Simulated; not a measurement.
Compressing KVF$_{3}$: a fit and a missing row

KVF$_{3}$, Pm-3m, a = 4.182 Å. The structure is a COD entry; whether it is the stable form wasn't checked. The program: PBE, PAW, 420 eV, Γ-centred 8×8×8 mesh on 5 atoms, Gaussian smearing 0.02 eV; collinear spin, largest moment 2.2 μB. Symmetry fixes shape and atoms, so the cell is only scaled; pressure is positive in compression.

```
V (Å³/atom) P (GPa)
     12.869        ?
     13.308     8.08
     13.747     4.93
     14.185     2.28
     14.624     0.04
     15.063    -1.85
     15.502    -3.45
     16.087    -5.20
```

Problem. Take V0 = 14.624 Å³/atom, count pressures from its P0 = 0.04 GPa, fit the third-order Birch–Murnaghan form to the other rows, and predict the missing pressure.

Solution. With the Eulerian strain f = ½[(V0/V)^(2/3) − 1] and y = (P − P0)/[3f(1 + 2f)^(5/2)], the form is the line y = B0 + 1.5 B0 (B0′ − 4) f. Rows (f, y): 0.03244, 70.6; 0.02105, 69.8; 0.01026, 69.2; -0.00976, 67.8; -0.01906, 67.3; -0.03079, 66.5. Means f = 0.0006900, y = 68.533; Σ(Δf)² = 0.003004, ΣΔfΔy = 0.1938; the slope is their ratio. y = 68.49 + 64.51 f GPa, so B0 = 68.5 GPa and B0′ = 4 + 2 × (64.51)/(3 × 68.49) = 4.63. At V = 12.869, f = 0.04448, y = 71.36 and P = 11.82 GPa. The run gave 11.82 GPa, the same to the digits shown.

The cell holds one magnetic atom, so it can only be ferromagnetic; an antiferromagnetic order may lie lower.

Symmetry holds off the tilts and polar distortions that many cubic perovskites undergo.

Wall times with 5 atoms in the input, where recorded: PBE single point (7 runs), 26 to 42 s each; PBE cell relaxation, 44 s. They ran on one thread (processor not recorded). The times give a sense of scale, and aren't a controlled comparison. The program was a development build.
